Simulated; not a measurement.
A plane-wave DFT run (scalar-relativistic PAW potentials unless the input names others): input and command.

```yaml
crystal:
  lattice:
    - [3.2393218761, 0.0, 0.0]
    - [-1.6196609381, 2.8053350358, 0.0]
    - [0.0, 0.0, 4.515999]
  atoms:
    - { symbol: Zn, position: [0.0, 0.0, 0.0] }
    - { symbol: H, position: [0.66666667, 0.33333333, 0.551675] }
    - { symbol: H, position: [0.33333333, 0.66666667, 0.448325] }
    - { symbol: O, position: [0.66666667, 0.33333333, 0.767806] }
    - { symbol: O, position: [0.33333333, 0.66666667, 0.232194] }
basis:
  ecutwfc: 420
kpoints:
  mp_grid: { grid: [12, 12, 6] }
hamiltonian:
  xc: pbe
  dispersion: d3bj
scf:
  occupations: { method: fixed }
  max_iter: 80
output:
  forces: true
  eigenvalues: true
  stress: true
relax:
  adjacent_minimum: "off"
  f_tol: 0.005
  max_steps: 80
  cell: { stress_tol: 0.05 }
```

```bash
dft run input.yaml --threads 4 --pin off --max-ram 9216MiB --backend cpu --events-out ev --progress --plain --runs-dir out
```

Abridged log:
```
The last accepted step is kept in <dir> (removed where the run ends without a failure and the disk answers)
Pseudopotentials: kind: paw
Pseudopotential: Zn, paw, valence charge 12, recommended cutoff 420 eV (normal)
Pseudopotential: H, paw, valence charge 1, recommended cutoff 420 eV (normal)
Pseudopotential: O, paw, valence charge 6, recommended cutoff 420 eV (normal)
Functional definition: PBE
Crystal: 5 atoms, lattice volume = 41.039 Å³
Basis set: ecut = 420 eV, 807 PW (Γ), exchange–correlation on 48×48×64 points (8 copies of the dense FFT grid, shifted against one another)
Bands: 18, of which v1, the nominal top of the filled ones, is band 13 counted from 1 (12 counted from 0)
Symmetry: 12 space group operations
Space group: P-3m1 (ITA 164), of the structure as read, at distance tolerance 3.4e-5 Å
k-points: 100 of 864
Initial density: superposition of atomic densities (neutral atoms: chi_scale 0, normalization atom), corrected by the library's trained network
Initial wavefunctions: pseudopotential atomic-orbital guess
Functional: x = pbe(κ = 0.804, μ = 0.21951497), c = pbe(β = 0.06672455)
SCF iter   1: F=—  HF=-4486.909099 eV  |F-HF|=—  |Δ(HF+E_count)|=         —  Δρ=1.80e-3  dr2=1.15e-3  ethr=1.77e-3  ⟨swp⟩=4.7  Hψ=6922  notcnv=0  defer=255
SCF iter   2: F=—  HF=-4486.909398 eV  |F-HF|=—  |Δ(HF+E_count)|=   2.98e-4  Δρ=1.10e-3  dr2=2.49e-4  ethr=4.44e-6  ⟨swp⟩=2.0  Hψ=4105  notcnv=0  defer=296
SCF iter   3: F=—  HF=-4486.909089 eV  |F-HF|=—  |Δ(HF+E_count)|=   3.08e-4  Δρ=4.61e-4  dr2=5.26e-5  ethr=9.56e-7  ⟨swp⟩=2.0  Hψ=3097  notcnv=0  defer=296
SCF iter   4: F=—  HF=-4486.908974 eV  |F-HF|=—  |Δ(HF+E_count)|=   1.15e-4  Δρ=1.60e-4  dr2=5.05e-6  ethr=2.02e-7  ⟨swp⟩=2.0  Hψ=2943  notcnv=0  defer=280
SCF iter   5: F=—  HF=-4486.908967 eV  |F-HF|=—  |Δ(HF+E_count)|=   7.09e-6  Δρ=4.09e-5  dr2=3.07e-7  ethr=1.94e-8  ⟨swp⟩=2.0  Hψ=2999  notcnv=0  defer=296
SCF iter   6: F=-4486.908967 eV  HF=-4486.908967 eV  |F-HF|=4.83e-8  |Δ(HF+E_count)|=   1.48e-7  Δρ=1.59e-5  dr2=2.84e-8  ethr=3.85e-10  ⟨swp⟩=10.0  Hψ=9710  notcnv=0
SCF 1 converged in 6 iterations: F = -4486.908967 eV  dr2 = 2.84e-8
relax step   1: F+E_penalty+E_count = -4486.90896719 eV  Δ(F+E_penalty+E_count) = +0.000e0 eV  max|allowed force component| = 1.501e-1 eV/Å  Δτ_max = 0.0000 Å  P = -2.254 GPa  Ω = 41.039 Å³  (6 SCF iters, dr2 threshold 1.00e-7 eV, accepted)
Crystal: 5 atoms, lattice volume = 41.220 Å³
Initial density: handed on by an earlier stage of this run
Initial wavefunctions: those handed on with the density
SCF iter   1: F=—  HF=-4486.914410 eV  |F-HF|=—  |Δ(HF+E_count)|=         —  Δρ=7.84e-3  dr2=6.35e-3  ethr=2.29e-5  ⟨swp⟩=2.0  Hψ=9360  notcnv=0  defer=290
SCF iter   2: F=—  HF=-4486.914673 eV  |F-HF|=—  |Δ(HF+E_count)|=   2.63e-4  Δρ=3.70e-3  dr2=1.16e-3  ethr=2.29e-5  ⟨swp⟩=2.0  Hψ=2955  notcnv=0  defer=296
   ...
SCF iter   3: F=—  HF=-4486.918568 eV  |F-HF|=—  |Δ(HF+E_count)|=   4.24e-7  Δρ=3.50e-5  dr2=3.13e-7  ethr=3.44e-9  ⟨swp⟩=2.0  Hψ=2768  notcnv=0  defer=102
SCF iter   4: F=-4486.918568 eV  HF=-4486.918568 eV  |F-HF|=4.84e-9  |Δ(HF+E_count)|=   1.44e-7  Δρ=7.43e-6  dr2=8.05e-9  ethr=1.41e-10  ⟨swp⟩=6.8  Hψ=10049  notcnv=0
SCF 4 converged in 4 iterations: F = -4486.918568 eV  dr2 = 8.05e-9
relax step   4: F+E_penalty+E_count = -4486.91856820 eV  Δ(F+E_penalty+E_count) = +1.164e-4 eV  max|allowed force component| = 3.951e-3 eV/Å  Δτ_max = 0.0011 Å  P = +0.001 GPa  Ω = 40.812 Å³  energy of the carried Pulay correction = +1.228e-3 eV  (4 SCF iters, dr2 threshold 3.68e-8 eV, accepted)
Initial wavefunctions: pseudopotential atomic-orbital guess (no wavefunctions were taken with the density)
SCF iter   1: F=—  HF=-4486.917002 eV  |F-HF|=—  |Δ(HF+E_count)|=         —  Δρ=1.47e-4  dr2=6.19e-7  ethr=7.64e-8  ⟨swp⟩=3.3  Hψ=11996  notcnv=0  defer=289
SCF iter   2: F=—  HF=-4486.917093 eV  |F-HF|=—  |Δ(HF+E_count)|=   9.16e-5  Δρ=7.43e-5  dr2=2.19e-7  ethr=2.38e-9  ⟨swp⟩=2.0  Hψ=2822  notcnv=0  defer=193
SCF iter   3: F=—  HF=-4486.917114 eV  |F-HF|=—  |Δ(HF+E_count)|=   2.09e-5  Δρ=2.65e-5  dr2=1.03e-7  ethr=8.42e-10  ⟨swp⟩=2.0  Hψ=2962  notcnv=0  defer=193
SCF iter   4: F=—  HF=-4486.917116 eV  |F-HF|=—  |Δ(HF+E_count)|=   1.69e-6  Δρ=2.66e-6  dr2=5.14e-10  ethr=3.96e-10  ⟨swp⟩=2.0  Hψ=2808  notcnv=0  defer=193
SCF iter   5: F=—  HF=-4486.917116 eV  |F-HF|=—  |Δ(HF+E_count)|=   1.74e-8  Δρ=9.10e-7  dr2=2.47e-10  ethr=1.00e-12  ⟨swp⟩=10.5  Hψ=9868  notcnv=0
SCF iter   6: F=-4486.917116 eV  HF=-4486.917116 eV  |F-HF|=3.18e-11  |Δ(HF+E_count)|=  1.33e-10  Δρ=1.14e-7  dr2=1.87e-12  ethr=1.00e-12  ⟨swp⟩=3.2  Hψ=7529  notcnv=0
SCF 5 converged in 6 iterations: F = -4486.917116 eV  dr2 = 1.87e-12
SCF converged after 6 iterations
Free energy (F): -4486.917116 eV
Harris-Foulkes:  -4486.917116 eV  (|F-HF|=3.18e-11)
Internal energy: -4486.917116 eV  (E = F + TS)
E sigma→0 (E₀):  -4486.917116 eV
Fermi energy:    4.723796 eV
  E_disp       = -0.623292  (pairwise vdW)
--- Forces (eV/Å), atoms counted from 1 ---
  atom   1  Zn     0.00000000     0.00000000     0.00000000
  atom   2  H      0.00000000     0.00000000     0.00195773
  atom   3  H      0.00000000     0.00000000    -0.00195773
  atom   4  O      0.00000000     0.00000000    -0.00442864
  atom   5  O      0.00000000     0.00000000     0.00442864
--- Stress (GPa, compression-positive) ---
       -0.022909       0.000000       0.000000
        0.000000      -0.022909       0.000000
        0.000000       0.000000      -0.024158
  P = ⅓ Tr σ = -0.0233 GPa (-0.233 kbar)
--- Relaxed structure (4 steps of the walk, 4 accepted, 1 SCFs on fresh bases) ---
  F+E_penalty+E_count = -4486.91711587 eV   max|allowed force component| = 4.429e-3 eV/Å   (the final SCF, on the basis selected at the relaxed cell)
  cell:  # Å, volume = 40.8124 Å³
    - [3.21926006, 0.0, 0.0]
    - [-1.60963003, 2.78796099, 0.0]
    - [0.0, 0.0, 4.54725307]
  atoms:
    - { symbol: Zn, position: [0.0, 0.0, 0.0] }
    - { symbol: H, position: [0.66666666, 0.33333333, 0.55865928] }
    - { symbol: H, position: [0.33333333, 0.66666666, 0.44134071] }
    - { symbol: O, position: [0.66666666, 0.33333333, 0.77253718] }
    - { symbol: O, position: [0.33333333, 0.66666666, 0.22746281] }
```

One setting here is unusual or wrong in general: fixed occupations typed without regard to the gap (scf.occupations: {"method": "gaussian", "width": 0.02} → {"method": "fixed"}). For this cell it did little harm to the result: the run converged in 27 SCF iterations over all its steps (reference: 27) with an energy at zero smearing within 0.01 meV/atom of the reference's, a relaxed volume of 8.16 Å³/atom, pressure -0.02 GPa, largest force 0.004 eV/Å, gap on the mesh 2.48 eV. A reference run from the same start on usual settings converged, and the end of its own relaxation has a relaxed volume of 8.16 Å³/atom, pressure -0.02 GPa, largest force 0.004 eV/Å, gap on the mesh 2.48 eV.

It took 6.2 s on 4 threads of Arm Neoverse V1, with other jobs on the host, peak memory 0.38 GiB.